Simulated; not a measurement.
**Calculated ³⁹K NMR of the central transition for KTh6F25**

Cell: an entry of the Crystallography Open Database (COD), ions relaxed with PBE at fixed cell.

Space group R-3m:H (No. 166); a = 8.3130, c = 25.2620 Å, γ = 120.00°.

```
site  Wyckoff  site symmetry       x       y       z
   K       3a            -3m  0.0000  0.0000  0.0000
  Th      18h             .m  0.1671  0.8329  0.4248
  F8       6c             3m  0.0000  0.0000  0.4502
 F10      18h             .m  0.8578  0.1422  0.2694
 F16       9e           .2/m  0.1667  0.3333  0.3333
 F19      18g             .2  0.3249  0.0000  0.5000
 F25      18h             .m  0.1463  0.8537  0.6023
 F31       6c             3m  0.0000  0.0000  0.2095
```

One atom of each set is listed; the run and its k-mesh use a cell of 32 atoms with edges of 9.69, 9.69, 9.69 Å.

The numbers come from a DFT calculation (PBE, plane waves and PAW, scalar-relativistic, 420 eV cutoff, Γ-centred 4×4×4 k-points, Fermi–Dirac smearing 0.02 eV).

³⁹K has I = 3/2 and Q = 60.30 mb (Pyykkö 2018); at 23.5 T its Larmor frequency is ν₀ = 46.7 MHz. Only the quadrupole interaction is simulated: positions count from each site's isotropic chemical shift, and J coupling is left out, as are shift anisotropy and dipolar coupling, which fast spinning averages.

Task: Simulate the second-order pattern (fast magic-angle spinning, Gaussian broadening 0.04 kHz) of site K (12 F at 3.15–3.19 Å).

Result: The calculation gives C_Q = 0.846 MHz and η = 0.00, so ν_Q = 0.423 MHz and the centre of gravity lies at -8.19 ppm (-0.383 kHz).

```
offset (kHz)  height
     -0.9982       0
     -0.9747       1
     -0.9513       3
     -0.9278       5
     -0.9044       5
     -0.8809       5
     -0.8575       5
     -0.8340       5
     -0.8106       5
     -0.7872       5
     -0.7637       6
     -0.7403       6
     -0.7168       6
     -0.6934       6
     -0.6699       6
     -0.6465       7
     -0.6230      22
     -0.5996      64
     -0.5761      75
     -0.5527      57
     -0.5293      47
     -0.5058      42
     -0.4824      39
     -0.4589      37
     -0.4355      37
     -0.4120      36
     -0.3886      36
     -0.3651      36
     -0.3417      37
     -0.3182      38
     -0.2948      39
     -0.2714      41
     -0.2479      44
     -0.2245      49
     -0.2010      57
     -0.1776      75
     -0.1541     100
     -0.1307      69
     -0.1072      14
     -0.0838       1
```

An axis of threefold or higher order runs through K, so V_zz lies along it and η is zero.

Cost: a run of the calculation behind this (32 atoms in its input) took 2.9 min (wall time) on one thread of Intel Xeon 6975P-C (Granite Rapids). The command was `dft run input.yaml --threads 1 --pin off --max-ram 3072MiB --backend cpu --events-out ev --progress --plain --runs-dir out`. The host was shared with other jobs. The program was a development build.
